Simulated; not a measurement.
CsH, 2 atoms in the cell. The structure is cubic, space group Fm-3m (No. 225). The conventional cell has a = 6.376 Å, b = 6.376 Å, c = 6.376 Å, α = 90.00°, β = 90.00°, γ = 90.00°. Cs (site symmetry m-3m) has 6 H at 3.19 Å as nearest neighbours. H (site symmetry m-3m) has 6 Cs at 3.19 Å as nearest neighbours. 

* Program: an electronic-structure code
* Task: band structure
* Functional: PBEsol
* Potentials or basis: all-electron LAPW, relativistic spinors
* Cutoff: 99 eV (chosen from the basis error)
* Basis error allowed: 0.001 eV/atom
* k mesh: 5 × 5 × 5
* Occupations: fermi-dirac, width 0.05 eV
* Spin: spin-orbit coupling, no magnetisation

Potentials or basis: all-electron LAPW, relativistic spinors.

Run with:

```console
$ dft run input.yaml --threads 1 --pin off --max-ram 3072MiB --backend cpu --events-out ev --progress --plain --runs-dir out
```

Hardware: 1 thread of Arm Neoverse V1, on a shared host.

Task: How long does it take, and how much memory?

Result: Wall time 22 s on 1 thread of Arm Neoverse V1 (shared host), peak memory 0.28 GiB. Counts: scf iterations 7, plane waves 137, k points 10, bands 34.
